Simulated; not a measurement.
# Cu3Au

The computed numbers are results of r²SCAN, scalar-relativistic (no spin polarisation) in a plane-wave PAW code at 500 eV, 10×10×10 k-mesh, Gaussian smearing of 0.05 eV. The datasets are the program's generated set soft_2.

```
Cu Au
1.0
     3.73306    0.00000    0.00000
     0.00000    3.73306    0.00000
     0.00000    0.00000    3.73306
Cu Au
3 1
Direct
  0.00000 0.50000 0.50000
  0.50000 0.00000 0.50000
  0.50000 0.50000 0.00000
  0.00000 0.00000 0.00000
```

The chain of runs began from a cell as deposited in COD, expanded in volume.

Cell and atoms are those of this level's equilibrium.

The cell has space group Pm-3m (read at 0.01 Å). In it the stress is 0.00, 0.00, 0.00, 0.00, 0.00, 0.00 GPa and the largest force component 0.000 eV/Å. Each change below starts from this cell, without further relaxation. Stress is in GPa, positive in compression, in the order xx, yy, zz, yz, xz, xy; energies are counted from the cell above and are free energies with the smearing's entropy, which match forces and stress in a metal.

**Question.** What happens when atom 3 (Cu) is moved by 0.05 Å along x?

**Answer.** The energy changes by 8.9 meV per cell, and the force on it along the shift is -0.357 eV/Å (−F/u = 7.15 eV/Å²). Stress: 0.11, 0.17, 0.08, 0.00, 0.00, 0.00.
```tsv
atom	Fx (eV/Å)	Fy	Fz
Cu1	0.107	0.000	0.000
Cu2	-0.012	0.000	0.000
Cu3	-0.357	0.000	0.000
Au4	0.262	0.000	0.000
```
In a harmonic crystal the energy would rise by −½F·u = ½ × 7.15 × 0.05² eV = 8.9 meV, which matches.

**Question.** What stress follows from an engineering strain of -1 % in yz, atoms carried along?

**Answer.** 0.07, 0.01, 0.01, 0.42, 0.00, 0.00 GPa; the energy changes by 0.6 meV per cell.
The change of the stress over the strain gives a clamped-atom stiffness of about 42 GPa for this component.

**Question.** All atoms and the cell are disturbed at random:
```xyz
4
Lattice="3.7201 0.0103 -0.0065 0.0103 3.7360 0.0123 -0.0065 0.0123 3.7504" Properties=species:S:1:pos:R:3 pbc="T T T"
Cu   -0.0193    1.8773    1.8971
Cu    1.8948    0.0111    1.8783
Cu    1.8966    1.9137   -0.0135
Au   -0.0482   -0.0436   -0.0057
```
Give the energy change, the stress and the forces.

**Answer.** 71.2 meV per cell; stress 0.81, 0.64, 0.54, -0.20, 0.12, 0.36 GPa.
| atom | Fx (eV/Å) | Fy | Fz |
| --- | --- | --- | --- |
| Cu1 | 0.249 | -0.254 | -0.163 |
| Cu2 | -0.573 | 0.119 | -0.132 |
| Cu3 | -0.539 | -0.533 | 0.112 |
| Au4 | 0.862 | 0.668 | 0.184 |

For elements this heavy, spin–orbit coupling would shift levels and gaps; it isn't included here.

Cost: 4 timed runs behind this (r2SCAN single point; inputs of 4 atoms) took 17 to 82 s of wall time each, on 4 threads of Arm Neoverse V2. Launch command: `dft run input.yaml --threads 4 --pin off --max-ram 7168MiB --backend cpu --events-out ev --progress --plain --runs-dir out`. The hosts were shared, and the program was a development build.
